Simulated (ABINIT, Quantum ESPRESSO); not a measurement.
**The electronic dielectric constant of 8 crystals: PBE beside LDA**

Computed electronic dielectric constant at each level. The value is the mean of the clamped-ion tensor's diagonal. Brackets give the space group and the cell's volume in Å³ per atom. Among the elements in a form other than the usual one at room conditions: C. Not every cell is the stable form of its formula. Spin polarisation and spin-orbit coupling are off unless named.

- PBE: Quantum ESPRESSO (GBRV 1.5 PBE) for MgS, SiO2, KTaO3, AlN, BN, BP; Quantum ESPRESSO (PseudoDojo 0.4.1 SR PBE standard) for MgO; ABINIT (PseudoDojo NC SR PBE v0.4.1 standard) for C; cutoffs 612 to 1143 eV; k meshes of 128 to 600 points
- LDA: Quantum ESPRESSO (GBRV 1.5 LDA) for MgS, SiO2, KTaO3, AlN, BN, BP; Quantum ESPRESSO (PseudoDojo 0.4.1 SR LDA standard) for MgO; ABINIT (PseudoDojo NC SR LDA v0.4.1 standard) for C; cutoffs 612 to 1143 eV; k meshes of 128 to 600 points

```tsv
crystal	PBE	LDA
MgO (Fm-3m; 9.22)	3.179	?
MgS (Fm-3m; 17.61)	5.423	5.599
SiO2 (P4_2/mnm, 6 atoms; 8.04)	3.477	3.500
KTaO3 (Pm-3m; 12.69)	5.302	5.459
AlN (F-43m; 10.42)	4.585	?
BN (P6_3mc, 4 atoms; 5.97)	4.624	4.615
BP (F-43m; 11.68)	9.152	?
C (P6_3/mmc, 4 atoms; 5.67)	5.657	5.634
```

**Question.** Estimate the LDA values left open from the trend in the other rows.

**Answer.** The rows shown shift by +0.7 % in the median. The runs gave MgO 3.199; AlN 4.584; BP 9.205. Over all rows, from the values as printed: LDA scatters about PBE (5 above, 3 below), with a median shift of +0.6 % (-0.4 % for C to +3.2 % for MgS). Crystals with small gaps need finer meshes and spin-orbit coupling for this value. Values hold for the database cell as given, which isn't always the measured one. LDA stands for any of its common fits to the electron gas. Columns can differ in potentials within a row, which adds scatter of its own.

Wall time of the runs: Quantum ESPRESSO (14 runs, 2 to 6 atoms), 28 s to 4.8 min each. They ran on one thread of various AMD EPYC, Arm Neoverse and Intel Xeon processors. The times give a sense of scale. The hosts were shared with other jobs, which can slow a run. The version of Quantum ESPRESSO was 7.5.
